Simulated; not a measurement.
ZrIr3: frozen-core PAW against all-electron methods

```
CELL_PARAMETERS angstrom
3.94000 0.00000 0.00000
0.00000 3.94000 0.00000
0.00000 0.00000 3.94000
ATOMIC_POSITIONS crystal
Zr 0.00000 0.00000 0.00000
Ir 0.00000 0.50000 0.50000
Ir 0.50000 0.00000 0.50000
Ir 0.50000 0.50000 0.00000
```

Atom numbers follow the list: Zr1, Ir2, Ir3, Ir4.

The geometry is COD entry 1523584, unchecked; take it as a test cell.

Spin polarisation is left out, and whether a magnetic state lies lower isn't shown here.

No spin–orbit coupling, which matters for the heavy atoms here.

All numbers are computed: DFT, PBE, PAW with the program's default frozen-core files, scalar-relativistic; DFT, PBE, all-electron LAPW, scalar-relativistic.

For PAW: a Γ-centred 9×9×9 k mesh, Fermi–Dirac smearing of 0.03 eV, cutoff 420 eV, no spin polarisation. LAPW targets a basis error of 1 meV/atom. The runs share mesh, smearing and spin set-up. Plane-wave (PAW) pressures include the program's estimate of the Pulay term.

Stress and pressure are positive in compression.

Levels count from the Fermi level.

PAW results:

| quantity | PAW |
| --- | --- |
| pressure (GPa) | 7.94 |
| highest filled level at X (eV) | -1.052 |
| lowest empty level at X (eV) | 0.347 |
| highest filled level at M (eV) | -0.645 |
| lowest empty level at M (eV) | 2.514 |
| highest filled level at Γ (eV) | -0.005 |
| lowest empty level at Γ (eV) | 1.319 |

What does full-potential LAPW give for the same quantities?


```tsv
quantity	LAPW
pressure (GPa)	7.92
highest filled level at X (eV)	-1.052
lowest empty level at X (eV)	0.347
highest filled level at M (eV)	-0.644
lowest empty level at M (eV)	2.515
highest filled level at Γ (eV)	-0.005
lowest empty level at Γ (eV)	1.318
```

Cost: of two timed runs behind this (inputs of 4 atoms), the shorter took 32 s of wall time and the longer 2.6 min, on one thread (processor not recorded). Launch command: `dft run input.yaml --threads 1 --pin off --max-ram 3072MiB --backend cpu --events-out ev --progress --plain --runs-dir out`. The program was a development build.
